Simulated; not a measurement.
LaMnSi2: La on a Mn site + Mn on a La site

Level of theory: PBEsol, collinear spin, scalar-relativistic; plane waves to 420 eV (PAW set soft_2), k-mesh 4×4×3 shifted by half a step.

The relaxed host crystal (no gap at this level of theory):

```xyz
8
Lattice="2.0537 -8.7577 0.0000 2.0537 8.7577 0.0000 0.0000 0.0000 3.9909" Properties=species:S:1:pos:R:3 pbc="T T T"
La    2.0537   -6.9496    2.9932
La    2.0537    6.9496    0.9977
Mn    2.0537    4.3888    2.9932
Mn    2.0537   -4.3888    0.9977
Si    2.0537   -0.6426    2.9932
Si    2.0537    0.6426    0.9977
Si    2.0537   -3.1627    2.9932
Si    2.0537    3.1627    0.9977
```

Supercell of 16 atoms, rows of the matrix [[-1,-1,-1],[-1,-1,1],[-1,0,0]] times the cell vectors; La on a Mn site at (0.249, 0.751, 0.750); Mn on a La site at (0.103, 0.897, 0.250) in fractions of the cell above. Atoms are relaxed at the host's cell, from a start shaken by 0.03 Å near the defect.

The largest move of an atom from its ideal place is 1.6 Å, so the cell rearranged and didn't merely relax: around the ideal place of the first change lie La 0.97 Å, Si 2.38 Å, Mn 2.50 Å, Mn 2.65 Å, Si 2.70 Å, against Si 2.34 Å, Si 2.34 Å, Si 2.38 Å, Si 2.38 Å in the perfect crystal.

| charge | moment of the cell (μB) | gap of the cell on the mesh (eV) |
| --- | --- | --- |
| 0 | 6.44 | 0.00 |

At charge 0 the unpaired electrons sit on atoms with moments (μB): 4 Mn of 0.63 to 2.64.

No formation energy is given, since most atoms moved, by that rearrangement or by a distortion of the host itself.

Caveats: most atoms moved far, the host may distort by itself; small supercell, so energies and levels can be off by tenths of an eV; one random start near the defect, so other minima are possible.

Wall times, where recorded: PBEsol single point (16 atoms), 18 s; PBEsol cell relaxation (2 runs, 8 atoms), 62 s to 2.2 min each; PBEsol relaxation (16 atoms), 22 min. They ran on 8 threads of Arm Neoverse V1. Launch command: `dft run input.yaml --threads 8 --pin off --max-ram 14336MiB --backend cpu --events-out ev --progress --plain --runs-dir out`. The times give a sense of scale, and aren't a controlled comparison. The machines were shared with other jobs. The program was a development build.
